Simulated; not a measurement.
Ta2O5:

```
Ta O
1.0
     3.84141    0.00000    0.00000
     0.00000    3.86272    0.00000
    -1.81894    0.00000    6.52896
Ta O
2 5
Direct
  0.35047 0.00000 0.20869
  0.64953 0.00000 0.79131
  0.50000 0.00000 0.50000
  0.81024 0.00000 0.12938
  0.18976 0.00000 0.87062
  0.33788 0.50000 0.20167
  0.66212 0.50000 0.79833
```

The cell comes from a database or a generator and needn't be the stable form of this composition.

Base run:

| Quantity | Value |
| --- | --- |
| Program | unnamed code |
| Functional | PBE |
| Potentials or basis | built-in PAW |
| Cutoff | 420 eV (not typed: the program's choice for these potentials) |
| k mesh | 5 × 5 × 3 |
| Occupations | fermi-dirac, width 0.05 eV |
| Spin | no spin polarisation |
| Hubbard terms | Ta d U = 3 eV |

Its results: band gap on the k mesh 2.75 eV, indirect (least direct gap 3.27 eV); pressure 5.5 GPa; largest force 0.035 eV/Å.

Task: The run is repeated on the same cell with these changes: hubbard terms from Ta d U = 3 eV to Ta d U = 8 eV. What comes out?

Result: Band gap on the k mesh 3.55 eV, indirect (least direct gap 4.09 eV); pressure 8.5 GPa; largest force 0.198 eV/Å.

Caveats: odd divisions of the mesh miss points on the zone boundary, where band edges often lie, so the gap on the mesh can be too wide; spin-orbit coupling is left out, which moves the levels of the heavy elements; the density of states is complete only up to the lowest level of the last band computed.

A k mesh can miss the band edges.

Timing: two timed runs behind this (inputs of 7 atoms) needed 5.9 s of wall time each, on 4 threads of Arm Neoverse V1. Launch command: `dft run input.yaml --threads 4 --pin off --max-ram 11264MiB --backend cpu --events-out ev --progress --plain --runs-dir out`. The hosts were shared, and the program was a development build.
